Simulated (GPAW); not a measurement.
TiTeSe:

```
Te Se Ti
1.0
     3.68513    0.00000    0.00000
    -1.84256    3.19141    0.00000
     0.00000    0.00000    6.63475
Te Se Ti
1 1 1
Direct
  0.66667 0.33333 0.25167
  0.33333 0.66667 0.76962
  0.00000 0.00000 0.97872
```

The cell comes from a database or a generator and needn't be the stable form of this composition.

| Property | Result |
| --- | --- |
| Program | GPAW 26.7.0 |
| Task | relaxation of cell and atoms |
| Functional | PBEsol |
| Potentials or basis | PAW data sets generated in the run's folder for this functional |
| Cutoff | 600 eV |
| Basis | pw |
| k mesh | 6 × 6 × 3 |
| Occupations | fermi-dirac, width 0.05 eV |
| Spin | no spin polarisation |

At the start: pressure -2.8 GPa; volume 26.01 Å³/atom.

Q: How do energy, volume and symmetry change on relaxing?

A: Over 14 steps the energy falls by 18.5 meV/atom and the volume is 23.27 Å³/atom (-10.5 %); space group P3m1 (No. 156, to 0.05 Å).

Step by step:
```csv
step,energy change (eV),largest force (eV/Å),pressure (GPa),volume (Å³)
1,0.0000,0.0755,-2.80,78.03
2,-0.0083,0.0427,-2.37,77.53
3,-0.0292,0.3607,0.13,74.72
4,-0.0319,0.3368,0.15,74.51
5,-0.0423,0.0632,-0.18,72.98
6,-0.0423,0.0484,-0.18,72.75
7,-0.0422,0.0248,-0.16,72.20
8,-0.0429,0.0381,-0.13,71.44
9,-0.0451,0.0886,-0.05,70.22
10,-0.0486,0.1300,0.00,69.47
11,-0.0538,0.1016,-0.07,69.54
12,-0.0556,0.0612,-0.07,69.90
13,-0.0557,0.0427,-0.03,69.88
14,-0.0556,0.0058,0.01,69.82
```

Final structure:
```cif
data_structure
_symmetry_space_group_name_H-M 'P 1'
_symmetry_Int_Tables_number 1
_cell_length_a 3.5871
_cell_length_b 3.5871
_cell_length_c 6.2654
_cell_angle_alpha 90.000
_cell_angle_beta 90.000
_cell_angle_gamma 120.000
_cell_volume 69.82
loop_
_atom_site_label
_atom_site_type_symbol
_atom_site_fract_x
_atom_site_fract_y
_atom_site_fract_z
_atom_site_occupancy
Te1 Te 0.66667 0.33333 0.27059 1
Se1 Se 0.33333 0.66667 0.75086 1
Ti1 Ti 0.00000 0.00000 0.97853 1
```

Caveat: the real-space grid changes only in steps as the cell moves; this functional lacks dispersion, which binds the layers, so the pressure and a relaxed spacing across them are unreliable.

Timing: the PBEsol cell relaxation behind this (3 atoms in its input) needed 4.1 min on one thread of Arm Neoverse V2. The host was shared with other jobs.
